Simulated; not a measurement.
NbGeSb: what symmetry allows forces and stress to be

```yaml
crystal:
  lattice:
    - [3.77636, 0.00000, 0.00000]
    - [0.00000, 3.77636, 0.00000]
    - [0.00000, 0.00000, 8.47263]
  atoms:
    - { symbol: Nb, position: [0.00000, 0.50000, 0.73416] }
    - { symbol: Nb, position: [0.50000, 0.00000, 0.26584] }
    - { symbol: Ge, position: [0.00000, 0.00000, 0.00000] }
    - { symbol: Ge, position: [0.50000, 0.50000, 0.00000] }
    - { symbol: Sb, position: [0.00000, 0.50000, 0.38308] }
    - { symbol: Sb, position: [0.50000, 0.00000, 0.61692] }
```

All numbers below come from an electronic-structure code, DFT PBE, scalar-relativistic, plane waves, PAW.

Cutoff 420 eV; k points 10×10×6 on the computed 6-atom cell (Γ-centred); Gaussian smearing, width 0.10 eV; no spin polarisation.

This distorted cell has space group P4/nmm, with 16 operations.

Problem. Without a calculation: in which directions can each atom feel a force?

Solution. A force must be left unchanged by every operation that keeps its atom in place, so it lies in the space that those operations leave fixed. Atoms that the group maps onto each other feel forces of one size.
```json
{"atom": "Nb1", "site symmetry": "4mm", "operations at the site": "8", "equivalent to atom": "1", "allowed force (Cartesian)": "along (0.00, 0.00, 1.00)"}
{"atom": "Nb2", "site symmetry": "4mm", "operations at the site": "8", "equivalent to atom": "1", "allowed force (Cartesian)": "along (0.00, 0.00, 1.00)"}
{"atom": "Ge3", "site symmetry": "-4m2", "operations at the site": "8", "equivalent to atom": "3", "allowed force (Cartesian)": "none"}
{"atom": "Ge4", "site symmetry": "-4m2", "operations at the site": "8", "equivalent to atom": "3", "allowed force (Cartesian)": "none"}
{"atom": "Sb5", "site symmetry": "4mm", "operations at the site": "8", "equivalent to atom": "5", "allowed force (Cartesian)": "along (0.00, 0.00, 1.00)"}
{"atom": "Sb6", "site symmetry": "4mm", "operations at the site": "8", "equivalent to atom": "5", "allowed force (Cartesian)": "along (0.00, 0.00, 1.00)"}
```

That leaves 2 independent force components of 18. A relaxation in this cell that keeps the symmetry moves the atoms in these directions alone.

Problem. And the stress tensor?

Solution. It must be invariant under the point group, which leaves 2 independent components: yz, xz, xy vanish; xx = yy.

Problem. Do the computed values obey this?

Solution. Yes. Forces (eV/Å):
```
Nb1  0.000  0.000  2.361
Nb2  0.000  0.000 -2.361
Ge3  0.000  0.000  0.000
Ge4  0.000  0.000  0.000
Sb5  0.000  0.000  0.604
Sb6  0.000  0.000 -0.604
```

Stress (GPa, compression positive, xx yy zz yz xz xy): -0.65 -0.65 -6.77 0.00 0.00 0.00. The program imposes the same operations on density, forces and stress, so this confirms the analysis and is no independent test of the calculation.

Timing: the PBE single point behind this (6 atoms in its input) took 48 s of wall time on one thread (processor not recorded). The command was `dft run input.yaml --threads 1 --pin off --max-ram 1331MiB --backend cpu --events-out ev --progress --plain --runs-dir out`. The program was a development build.
